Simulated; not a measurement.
**BN: a two-dimensional strain map**

This session takes BN and sets out to map the energy over biaxial and axial strain.

Method: DFT PBEsol, scalar-relativistic, plane waves, PAW.

### Step 1. The system as given

Symmetry: P-6m2, No. 187, hexagonal system. The conventional cell has a = 2.510 Å, b = 2.510 Å, c = 6.690 Å, α = 90.00°, β = 90.00°, γ = 120.00°. Around B (site symmetry -6m2) lie 3 N at 1.45 Å. Around N (site symmetry -6m2) lie 3 B at 1.45 Å.

As a file:

```
B N
1.0
     2.51000    0.00000    0.00000
    -1.25500    2.17372    0.00000
     0.00000    0.00000    6.69000
B N
2 2
Direct
  0.00000 0.00000 0.50000
  0.33333 0.66667 0.00000
  0.00000 0.00000 0.00000
  0.66667 0.33333 0.50000
```

The cell is taken as given, not relaxed at this level.

### Step 2. Zero of energy

Reference values: F = -1067.5551 eV; pressure -1.43 GPa; largest force 0.000 eV/Å; gap on the mesh 4.27 eV. It was computed beforehand with the settings of the runs below.

### Step 3. Next: a two-dimensional strain map

The cell is strained by p along both x and y and by q along z, with fractional coordinates fixed.

### Step 4. At p = -0.030, q = -0.030

File input.yaml:

```yaml
crystal:
  lattice:
    - [2.4346984193, 0.0, 0.0]
    - [-1.2173492096, 2.1085106816, 0.0]
    - [0.0, 0.0, 6.4893]
  atoms:
    - { symbol: B, position: [0.0, 0.0, 0.5] }
    - { symbol: B, position: [0.3333333333, 0.6666666667, 0.0] }
    - { symbol: "N", position: [0.0, 0.0, 0.0] }
    - { symbol: "N", position: [0.6666666667, 0.3333333333, 0.5] }
basis:
  ecutwfc: 420
kpoints:
  mp_grid: { grid: [12, 12, 4] }
hamiltonian:
  xc: pbesol
scf:
  occupations: { method: gaussian, width: 0.05 }
output:
  forces: true
  stress: true
  eigenvalues: true
```

Command:

```bash
$ dft run input.yaml --threads 1 --pin off --max-ram 1228MiB --backend cpu --events-out ev --progress --plain --runs-dir out
```

Output (excerpt; [...] marks lines left out):

```text
Warning: RAYON_NUM_THREADS=1 ignored (pool sized by the plan → 1); use --threads N
[...]
Pseudopotentials: kind: paw
Pseudopotential: B, paw, valence charge 3, recommended cutoff 420 eV (normal), B.paw
Pseudopotential: N, paw, valence charge 5, recommended cutoff 420 eV (normal), N.paw
Functional definition: PBEsol
[...]
Crystal: 4 atoms, lattice volume = 33.313 Å³
Basis set: ecut = 420 eV, 627 PW (Γ), exchange–correlation on 36×36×90 points (8 copies of the dense FFT grid, shifted against one another)
Bands: 12, of which v1, the nominal top of the filled ones, is band 8 counted from 1 (7 counted from 0)
Symmetry: 12 space group operations
Space group: P-6m2 (ITA 187), of the structure as read, at distance tolerance 3.2e-5 Å
k-points: 57 of 576 (time reversal used)
[...]
SCF iter   1: F=—  HF=-1067.354682 eV  |F-HF|=—  |Δ(HF+E_count)|=         —  Δρ=8.84e-3  dr2=2.48e-2  ethr=1.77e-3  ⟨swp⟩=6.4  Hψ=4208  notcnv=0
[...]
SCF iter   6: F=-1067.347766 eV  HF=-1067.347766 eV  |F-HF|=5.12e-9  |Δ(HF+E_count)|=   1.06e-7  Δρ=9.18e-6  dr2=1.79e-8  ethr=6.25e-10  ⟨swp⟩=3.4  Hψ=3093  notcnv=0
[...]
SCF converged after 6 iterations
Free energy (F): -1067.347766 eV
[...]
E sigma→0 (E₀):  -1067.347766 eV
Fermi energy:    7.675216 eV
[...]
--- Forces (eV/Å), atoms counted from 1 ---
  atom   1  B     -0.00000000     0.00000000     0.00000000
  atom   2  B     -0.00000000     0.00000000     0.00000000
  atom   3  N      0.00000000     0.00000000     0.00000000
  atom   4  N      0.00000000     0.00000000     0.00000000
[...]
--- Stress (GPa, compression-positive) ---
       35.236325       0.000000       0.000000
        0.000000      35.236325       0.000000
        0.000000       0.000000       1.473760
  P = ⅓ Tr σ = 23.9821 GPa (239.821 kbar)
--- Band table (eV; the first three rows and the last of 57) ---
  k-point 0: bands = ["-12.8793", "-12.5144", "-1.4029", "0.9476", "4.1774", "4.1774", "4.2922", "4.2922", "10.5793", "16.1024", "17.6564", "17.6564"]
[...]
```

Run time: 2.6 s. Hardware: 1 thread of an Arm CPU, shared host; peak memory 0.29 GiB.

### Step 5. p = -0.030, q = 0.000

Changes to input.yaml since step 4:

```diff
@@ -4,3 +4,3 @@
     - [-1.2173492096, 2.1085106816, 0.0]
-    - [0.0, 0.0, 6.4893]
+    - [0.0, 0.0, 6.69]
   atoms:
```

Command:

```bash
$ dft run input.yaml --threads 1 --pin off --max-ram 1228MiB --backend cpu --events-out ev --progress --plain --runs-dir out
```

Output (excerpt; [...] marks lines left out):

```text
Warning: RAYON_NUM_THREADS=1 ignored (pool sized by the plan → 1); use --threads N
[...]
Pseudopotentials: kind: paw
Pseudopotential: B, paw, valence charge 3, recommended cutoff 420 eV (normal), B.paw
Pseudopotential: N, paw, valence charge 5, recommended cutoff 420 eV (normal), N.paw
Functional definition: PBEsol
[...]
Crystal: 4 atoms, lattice volume = 34.344 Å³
Basis set: ecut = 420 eV, 653 PW (Γ), exchange–correlation on 36×36×90 points (8 copies of the dense FFT grid, shifted against one another)
Bands: 12, of which v1, the nominal top of the filled ones, is band 8 counted from 1 (7 counted from 0)
Symmetry: 12 space group operations
Space group: P-6m2 (ITA 187), of the structure as read, at distance tolerance 3.3e-5 Å
k-points: 57 of 576 (time reversal used)
[...]
SCF iter   1: F=—  HF=-1067.361333 eV  |F-HF|=—  |Δ(HF+E_count)|=         —  Δρ=8.66e-3  dr2=2.45e-2  ethr=1.77e-3  ⟨swp⟩=6.5  Hψ=4245  notcnv=0
[...]
SCF iter   6: F=-1067.354481 eV  HF=-1067.354481 eV  |F-HF|=3.22e-9  |Δ(HF+E_count)|=   5.44e-8  Δρ=8.90e-6  dr2=1.74e-8  ethr=6.25e-10  ⟨swp⟩=5.8  Hψ=3312  notcnv=0
[...]
SCF converged after 6 iterations
Free energy (F): -1067.354481 eV
[...]
E sigma→0 (E₀):  -1067.354481 eV
Fermi energy:    7.347034 eV
[...]
--- Forces (eV/Å), atoms counted from 1 ---
  atom   1  B     -0.00000000     0.00000000     0.00000000
  atom   2  B     -0.00000000     0.00000000     0.00000000
  atom   3  N      0.00000000    -0.00000000     0.00000000
  atom   4  N      0.00000000     0.00000000     0.00000000
[...]
--- Stress (GPa, compression-positive) ---
       34.179326       0.000000       0.000000
        0.000000      34.179326       0.000000
        0.000000       0.000000       0.679597
  P = ⅓ Tr σ = 23.0127 GPa (230.127 kbar)
--- Band table (eV; the first three rows and the last of 57) ---
  k-point 0: bands = ["-13.1766", "-12.8874", "-1.5973", "0.4320", "3.8529", "3.8529", "3.9412", "3.9412", "10.0459", "15.3526", "17.3357", "17.3357"]
[...]
```

It took 2.7 s on 1 thread of an Arm CPU, shared host; peak memory 0.3 GiB.

### Step 6. Point p = -0.030, q = 0.030

Changes to input.yaml since step 5:

```diff
@@ -4,3 +4,3 @@
     - [-1.2173492096, 2.1085106816, 0.0]
-    - [0.0, 0.0, 6.69]
+    - [0.0, 0.0, 6.8907]
   atoms:
```

Command:

```bash
$ dft run input.yaml --threads 1 --pin off --max-ram 1228MiB --backend cpu --events-out ev --progress --plain --runs-dir out
```

Output (excerpt; [...] marks lines left out):

```text
[...]
SCF converged after 6 iterations
Free energy (F): -1067.357097 eV
[...]
E sigma→0 (E₀):  -1067.357097 eV
Fermi energy:    7.043312 eV
[...]
--- Forces (eV/Å), atoms counted from 1 ---
  atom   1  B     -0.00000000     0.00000000     0.00000000
  atom   2  B     -0.00000000     0.00000000     0.00000000
  atom   3  N      0.00000000    -0.00000000     0.00000000
  atom   4  N      0.00000000     0.00000000     0.00000000
[...]
--- Stress (GPa, compression-positive) ---
       33.182303      -0.000000       0.000000
       -0.000000      33.182303       0.000000
        0.000000       0.000000       0.195415
  P = ⅓ Tr σ = 22.1867 GPa (221.867 kbar)
--- Band table (eV; the first three rows and the last of 57) ---
  k-point 0: bands = ["-13.4616", "-13.2328", "-1.7871", "-0.0397", "3.5464", "3.5464", "3.6140", "3.6140", "9.5686", "14.6376", "17.0318", "17.0318"]
[...]
```

Wall time 2.7 s (1 thread of an Arm CPU, shared host); peak memory 0.3 GiB.

### Step 7. p = 0.000, q = -0.030

Changes to input.yaml since step 6:

```diff
@@ -2,5 +2,5 @@
   lattice:
-    - [2.4346984193, 0.0, 0.0]
-    - [-1.2173492096, 2.1085106816, 0.0]
-    - [0.0, 0.0, 6.8907]
+    - [2.5099983704, 0.0, 0.0]
+    - [-1.2549991852, 2.1737223522, 0.0]
+    - [0.0, 0.0, 6.4893]
   atoms:
```

Command:

```bash
$ dft run input.yaml --threads 1 --pin off --max-ram 1228MiB --backend cpu --events-out ev --progress --plain --runs-dir out
```

Output (excerpt; [...] marks lines left out):

```text
[...]
SCF converged after 6 iterations
Free energy (F): -1067.548596 eV
[...]
E sigma→0 (E₀):  -1067.548596 eV
Fermi energy:    7.042724 eV
[...]
--- Forces (eV/Å), atoms counted from 1 ---
  atom   1  B      0.00000000    -0.00000000     0.00000000
  atom   2  B      0.00000000    -0.00000000     0.00000000
  atom   3  N     -0.00000000    -0.00000000     0.00000000
  atom   4  N     -0.00000000     0.00000000     0.00000000
[...]
--- Stress (GPa, compression-positive) ---
       -2.507435      -0.000000       0.000000
        0.000000      -2.507435       0.000000
        0.000000       0.000000       1.369828
  P = ⅓ Tr σ = -1.2150 GPa (-12.150 kbar)
--- Band table (eV; the first three rows and the last of 57) ---
  k-point 0: bands = ["-12.8985", "-12.5188", "-1.4997", "0.9164", "3.4923", "3.4923", "3.6256", "3.6256", "10.0416", "15.2111", "16.3091", "16.3091"]
[...]
```

It took 2.7 s on 1 thread of an Arm CPU, shared host; peak memory 0.3 GiB.

### Step 8. Point p = 0.000, q = 0.030

Changes to input.yaml since step 7:

```diff
@@ -4,3 +4,3 @@
     - [-1.2549991852, 2.1737223522, 0.0]
-    - [0.0, 0.0, 6.4893]
+    - [0.0, 0.0, 6.8907]
   atoms:
```

Command:

```bash
$ dft run input.yaml --threads 1 --pin off --max-ram 1228MiB --backend cpu --events-out ev --progress --plain --runs-dir out
```

Output (excerpt; [...] marks lines left out):

```text
Warning: RAYON_NUM_THREADS=1 ignored (pool sized by the plan → 1); use --threads N
[...]
Pseudopotentials: kind: paw
Pseudopotential: B, paw, valence charge 3, recommended cutoff 420 eV (normal), B.paw
Pseudopotential: N, paw, valence charge 5, recommended cutoff 420 eV (normal), N.paw
Functional definition: PBEsol
[...]
Crystal: 4 atoms, lattice volume = 37.596 Å³
Basis set: ecut = 420 eV, 737 PW (Γ), exchange–correlation on 36×36×96 points (8 copies of the dense FFT grid, shifted against one another)
Bands: 12, of which v1, the nominal top of the filled ones, is band 8 counted from 1 (7 counted from 0)
Symmetry: 12 space group operations
Space group: P-6m2 (ITA 187), of the structure as read, at distance tolerance 3.4e-5 Å
k-points: 57 of 576 (time reversal used)
[...]
SCF iter   1: F=—  HF=-1067.564209 eV  |F-HF|=—  |Δ(HF+E_count)|=         —  Δρ=8.86e-3  dr2=2.62e-2  ethr=1.77e-3  ⟨swp⟩=6.4  Hψ=4184  notcnv=0
[...]
SCF iter   6: F=-1067.557623 eV  HF=-1067.557623 eV  |F-HF|=3.34e-8  |Δ(HF+E_count)|=   5.14e-8  Δρ=1.02e-5  dr2=1.49e-8  ethr=6.25e-10  ⟨swp⟩=5.9  Hψ=3298  notcnv=0
[...]
SCF converged after 6 iterations
Free energy (F): -1067.557623 eV
[...]
E sigma→0 (E₀):  -1067.557623 eV
Fermi energy:    6.429532 eV
[...]
--- Forces (eV/Å), atoms counted from 1 ---
  atom   1  B      0.00000000     0.00000000     0.00000000
  atom   2  B      0.00000000     0.00000000     0.00000000
  atom   3  N      0.00000000    -0.00000000     0.00000000
  atom   4  N      0.00000000    -0.00000000     0.00000000
[...]
--- Stress (GPa, compression-positive) ---
       -2.399508       0.000000       0.000000
        0.000000      -2.399508       0.000000
        0.000000       0.000000       0.160092
  P = ⅓ Tr σ = -1.5463 GPa (-15.463 kbar)
--- Band table (eV; the first three rows and the last of 57) ---
  k-point 0: bands = ["-13.4533", "-13.2142", "-1.8584", "-0.0507", "2.8898", "2.8898", "2.9699", "2.9699", "9.0783", "13.9186", "15.7132", "15.7132"]
[...]
```

It took 2.8 s on 1 thread of an Arm CPU, shared host; peak memory 0.3 GiB.

### Step 9. p = 0.030, q = -0.030

Changes to input.yaml since step 8:

```diff
@@ -2,5 +2,5 @@
   lattice:
-    - [2.5099983704, 0.0, 0.0]
-    - [-1.2549991852, 2.1737223522, 0.0]
-    - [0.0, 0.0, 6.8907]
+    - [2.5852983215, 0.0, 0.0]
+    - [-1.2926491607, 2.2389340228, 0.0]
+    - [0.0, 0.0, 6.4893]
   atoms:
```

Command:

```bash
$ dft run input.yaml --threads 1 --pin off --max-ram 1228MiB --backend cpu --events-out ev --progress --plain --runs-dir out
```

Output (excerpt; [...] marks lines left out):

```text
[...]
SCF converged after 6 iterations
Free energy (F): -1067.314844 eV
[...]
E sigma→0 (E₀):  -1067.314844 eV
Fermi energy:    6.455737 eV
[...]
--- Forces (eV/Å), atoms counted from 1 ---
  atom   1  B     -0.00000000     0.00000000     0.00000000
  atom   2  B      0.00000000     0.00000000     0.00000000
  atom   3  N      0.00000000    -0.00000000    -0.00000000
  atom   4  N      0.00000000    -0.00000000     0.00000000
[...]
--- Stress (GPa, compression-positive) ---
      -30.665186      -0.000000       0.000000
        0.000000     -30.665186      -0.000000
        0.000000      -0.000000       1.219236
  P = ⅓ Tr σ = -20.0370 GPa (-200.370 kbar)
--- Band table (eV; the first three rows and the last of 57) ---
  k-point 0: bands = ["-12.9084", "-12.5137", "-1.5960", "0.8773", "2.8761", "2.8761", "3.0299", "3.0299", "9.4591", "14.2753", "15.0638", "15.0638"]
[...]
```

Run time: 2.8 s. Hardware: 1 thread of an Arm CPU, shared host; peak memory 0.3 GiB.

### Step 10. p = 0.030, q = 0.000

Changes to input.yaml since step 9:

```diff
@@ -4,3 +4,3 @@
     - [-1.2926491607, 2.2389340228, 0.0]
-    - [0.0, 0.0, 6.4893]
+    - [0.0, 0.0, 6.69]
   atoms:
```

Command:

```bash
$ dft run input.yaml --threads 1 --pin off --max-ram 1228MiB --backend cpu --events-out ev --progress --plain --runs-dir out
```

Output (excerpt; [...] marks lines left out):

```text
[...]
SCF converged after 6 iterations
Free energy (F): -1067.321132 eV
[...]
E sigma→0 (E₀):  -1067.321132 eV
Fermi energy:    6.145552 eV
[...]
--- Forces (eV/Å), atoms counted from 1 ---
  atom   1  B      0.00000000     0.00000000     0.00000000
  atom   2  B      0.00000000     0.00000000     0.00000000
  atom   3  N      0.00000000    -0.00000000     0.00000000
  atom   4  N      0.00000000    -0.00000000     0.00000000
[...]
--- Stress (GPa, compression-positive) ---
      -29.787078      -0.000000       0.000000
       -0.000000     -29.787078       0.000000
        0.000000       0.000000       0.536975
  P = ⅓ Tr σ = -19.6791 GPa (-196.791 kbar)
--- Band table (eV; the first three rows and the last of 57) ---
  k-point 0: bands = ["-13.1781", "-12.8637", "-1.7657", "0.3829", "2.5805", "2.5805", "2.7013", "2.7013", "8.9829", "13.7017", "14.6779", "14.7720"]
[...]
```

It took 2.8 s on 1 thread of an Arm CPU, shared host; peak memory 0.3 GiB.

### Step 11. p = 0.030, q = 0.030

Changes to input.yaml since step 10:

```diff
@@ -4,3 +4,3 @@
     - [-1.2926491607, 2.2389340228, 0.0]
-    - [0.0, 0.0, 6.69]
+    - [0.0, 0.0, 6.8907]
   atoms:
```

Command:

```bash
$ dft run input.yaml --threads 1 --pin off --max-ram 1228MiB --backend cpu --events-out ev --progress --plain --runs-dir out
```

Output (excerpt; [...] marks lines left out):

```text
[...]
SCF converged after 6 iterations
Free energy (F): -1067.323320 eV
[...]
E sigma→0 (E₀):  -1067.323320 eV
Fermi energy:    5.859005 eV
[...]
--- Forces (eV/Å), atoms counted from 1 ---
  atom   1  B      0.00000000     0.00000000     0.00000000
  atom   2  B      0.00000000     0.00000000     0.00000000
  atom   3  N      0.00000000    -0.00000000     0.00000000
  atom   4  N      0.00000000    -0.00000000     0.00000000
[...]
--- Stress (GPa, compression-positive) ---
      -28.952957      -0.000000       0.000000
       -0.000000     -28.952957       0.000000
        0.000000       0.000000       0.105389
  P = ⅓ Tr σ = -19.2668 GPa (-192.668 kbar)
--- Band table (eV; the first three rows and the last of 57) ---
  k-point 0: bands = ["-13.4376", "-13.1876", "-1.9318", "-0.0702", "2.2992", "2.2992", "2.3935", "2.3935", "8.5545", "13.1435", "14.2559", "14.4946"]
[...]
```

Run time: 2.8 s. Hardware: 1 thread of an Arm CPU, shared host; peak memory 0.3 GiB.

### Step 12. At p = -0.030, q = -0.015

Changes to input.yaml since step 11:

```diff
@@ -2,5 +2,5 @@
   lattice:
-    - [2.5852983215, 0.0, 0.0]
-    - [-1.2926491607, 2.2389340228, 0.0]
-    - [0.0, 0.0, 6.8907]
+    - [2.4346984193, 0.0, 0.0]
+    - [-1.2173492096, 2.1085106816, 0.0]
+    - [0.0, 0.0, 6.58965]
   atoms:
```

Command:

```bash
$ dft run input.yaml --threads 1 --pin off --max-ram 1228MiB --backend cpu --events-out ev --progress --plain --runs-dir out
```

Output (excerpt; [...] marks lines left out):

```text
[...]
SCF converged after 6 iterations
Free energy (F): -1067.351723 eV
[...]
E sigma→0 (E₀):  -1067.351723 eV
Fermi energy:    7.507963 eV
[...]
--- Forces (eV/Å), atoms counted from 1 ---
  atom   1  B     -0.00000000     0.00000000     0.00000000
  atom   2  B     -0.00000000     0.00000000     0.00000000
  atom   3  N      0.00000000    -0.00000000     0.00000000
  atom   4  N      0.00000000    -0.00000000     0.00000000
[...]
--- Stress (GPa, compression-positive) ---
       34.700559      -0.000000       0.000000
       -0.000000      34.700559       0.000000
        0.000000       0.000000       1.024924
  P = ⅓ Tr σ = 23.4753 GPa (234.753 kbar)
--- Band table (eV; the first three rows and the last of 57) ---
  k-point 0: bands = ["-13.0296", "-12.7046", "-1.5008", "0.6835", "4.0126", "4.0126", "4.1134", "4.1134", "10.3051", "15.7232", "17.4937", "17.4937"]
[...]
```

It took 2.6 s on 1 thread of an Arm CPU, shared host; peak memory 0.29 GiB.

### Step 13. Point p = -0.030, q = 0.015

Changes to input.yaml since step 12:

```diff
@@ -4,3 +4,3 @@
     - [-1.2173492096, 2.1085106816, 0.0]
-    - [0.0, 0.0, 6.58965]
+    - [0.0, 0.0, 6.79035]
   atoms:
```

Command:

```bash
$ dft run input.yaml --threads 1 --pin off --max-ram 1228MiB --backend cpu --events-out ev --progress --plain --runs-dir out
```

Output (excerpt; [...] marks lines left out):

```text
[...]
SCF converged after 6 iterations
Free energy (F): -1067.356239 eV
[...]
E sigma→0 (E₀):  -1067.356239 eV
Fermi energy:    7.192281 eV
[...]
--- Forces (eV/Å), atoms counted from 1 ---
  atom   1  B     -0.00000000    -0.00000000     0.00000000
  atom   2  B      0.00000000     0.00000000     0.00000000
  atom   3  N     -0.00000000     0.00000000     0.00000000
  atom   4  N      0.00000000     0.00000000     0.00000000
[...]
--- Stress (GPa, compression-positive) ---
       33.676347      -0.000000       0.000000
       -0.000000      33.676347       0.000000
        0.000000       0.000000       0.413894
  P = ⅓ Tr σ = 22.5889 GPa (225.889 kbar)
--- Band table (eV; the first three rows and the last of 57) ---
  k-point 0: bands = ["-13.3204", "-13.0633", "-1.6926", "0.1920", "3.6976", "3.6976", "3.7750", "3.7750", "9.8007", "14.9907", "17.1818", "17.1818"]
[...]
```

Run time: 2.7 s. Hardware: 1 thread of an Arm CPU, shared host; peak memory 0.3 GiB.

### Step 14. Point p = -0.015, q = -0.030

Changes to input.yaml since step 13:

```diff
@@ -2,5 +2,5 @@
   lattice:
-    - [2.4346984193, 0.0, 0.0]
-    - [-1.2173492096, 2.1085106816, 0.0]
-    - [0.0, 0.0, 6.79035]
+    - [2.4723483948, 0.0, 0.0]
+    - [-1.2361741974, 2.1411165169, 0.0]
+    - [0.0, 0.0, 6.4893]
   atoms:
```

Command:

```bash
$ dft run input.yaml --threads 1 --pin off --max-ram 1228MiB --backend cpu --events-out ev --progress --plain --runs-dir out
```

Output (excerpt; [...] marks lines left out):

```text
[...]
SCF converged after 6 iterations
Free energy (F): -1067.508860 eV
[...]
E sigma→0 (E₀):  -1067.508860 eV
Fermi energy:    7.352886 eV
[...]
--- Forces (eV/Å), atoms counted from 1 ---
  atom   1  B      0.00000000    -0.00000000     0.00000000
  atom   2  B      0.00000000    -0.00000000     0.00000000
  atom   3  N     -0.00000000     0.00000000     0.00000000
  atom   4  N     -0.00000000     0.00000000     0.00000000
[...]
--- Stress (GPa, compression-positive) ---
       15.016954       0.000000       0.000000
        0.000000      15.016954       0.000000
        0.000000       0.000000       1.425501
  P = ⅓ Tr σ = 10.4865 GPa (104.865 kbar)
--- Band table (eV; the first three rows and the last of 57) ---
  k-point 0: bands = ["-12.8902", "-12.5179", "-1.4512", "0.9333", "3.8262", "3.8262", "3.9501", "3.9501", "10.3148", "15.6640", "16.9698", "16.9698"]
[...]
```

Wall time 2.6 s (1 thread of an Arm CPU, shared host); peak memory 0.29 GiB.

### Step 15. p = -0.015, q = 0.000

Changes to input.yaml since step 14:

```diff
@@ -4,3 +4,3 @@
     - [-1.2361741974, 2.1411165169, 0.0]
-    - [0.0, 0.0, 6.4893]
+    - [0.0, 0.0, 6.69]
   atoms:
```

Command:

```bash
$ dft run input.yaml --threads 1 --pin off --max-ram 1228MiB --backend cpu --events-out ev --progress --plain --runs-dir out
```

Output (excerpt; [...] marks lines left out):

```text
[...]
SCF converged after 6 iterations
Free energy (F): -1067.515671 eV
[...]
E sigma→0 (E₀):  -1067.515671 eV
Fermi energy:    7.029405 eV
[...]
--- Forces (eV/Å), atoms counted from 1 ---
  atom   1  B      0.00000000     0.00000000     0.00000000
  atom   2  B      0.00000000     0.00000000     0.00000000
  atom   3  N      0.00000000    -0.00000000    -0.00000000
  atom   4  N      0.00000000    -0.00000000    -0.00000000
[...]
--- Stress (GPa, compression-positive) ---
       14.559121       0.000000       0.000000
       -0.000000      14.559121       0.000000
        0.000000       0.000000       0.657394
  P = ⅓ Tr σ = 9.9252 GPa (99.252 kbar)
--- Band table (eV; the first three rows and the last of 57) ---
  k-point 0: bands = ["-13.1803", "-12.8849", "-1.6390", "0.4226", "3.5091", "3.5091", "3.6050", "3.6050", "9.7934", "14.9603", "16.6567", "16.6567"]
[...]
```

It took 2.7 s on 1 thread of an Arm CPU, shared host; peak memory 0.3 GiB.

[end of part 1 of 2]
